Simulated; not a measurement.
## LaTl3 and YbTl3 in the Cu3Au (L1_2) type

All numbers below come from DFT PBE, scalar-relativistic, plane waves, PAW. All cells share a 420 eV cutoff and Γ-centred k meshes spaced about 0.3 Å⁻¹ or finer (0.25 for metals, 2π included). No spin polarisation.

The zero of energy is the elements' standard structures at the same level; no fitted shifts are applied.

LaTl3 in the Cu3Au (L1_2) type (Pm-3m (No. 221); COD) has a = 4.902 Å, 29.45 Å³/atom, shortest distance 3.47 Å (La–Tl and Tl–Tl), formation energy -0.35 eV/atom, no gap on its mesh:

```cif
data_structure
_symmetry_space_group_name_H-M 'P 1'
_symmetry_Int_Tables_number 1
_cell_length_a 4.9022
_cell_length_b 4.9022
_cell_length_c 4.9022
_cell_angle_alpha 90.000
_cell_angle_beta 90.000
_cell_angle_gamma 90.000
_cell_volume 117.81
loop_
_atom_site_label
_atom_site_type_symbol
_atom_site_fract_x
_atom_site_fract_y
_atom_site_fract_z
_atom_site_occupancy
La1 La 0.00000 0.00000 0.00000 1
Tl1 Tl 0.00000 0.50000 0.50000 1
Tl2 Tl 0.50000 0.50000 0.00000 1
Tl3 Tl 0.50000 0.00000 0.50000 1
```

Question: Predict cell, gap and energy of YbTl3 in the same type.

Answer: YbTl3 (COD) has a = 4.843 Å, 28.39 Å³/atom, shortest distance 3.42 Å (Yb–Tl and Tl–Tl), formation energy -0.21 eV/atom, no gap on its mesh. The volume per atom changes by -3.6 % and the formation energy by +0.14 eV/atom (from unrounded values). The covalent radius goes from 2.07 Å (La) to 1.87 Å (Yb), a change of -0.20 Å, and the shortest distance changes by -0.05 Å; the electronegativity goes from 1.10 to 1.10.

```xyz
4
Lattice="4.8427 0.0000 0.0000 0.0000 4.8427 0.0000 0.0000 0.0000 4.8427" Properties=species:S:1:pos:R:3 pbc="T T T"
Yb    0.0000    0.0000    0.0000
Tl    0.0000    2.4213    2.4213
Tl    2.4213    0.0000    2.4213
Tl    2.4213    2.4213    0.0000
```

These runs have no spin–orbit coupling, which can matter for Tl. The 4f shell of Yb is treated without a Hubbard U. Whether either cell is stable depends on other phases, which aren't compared here.
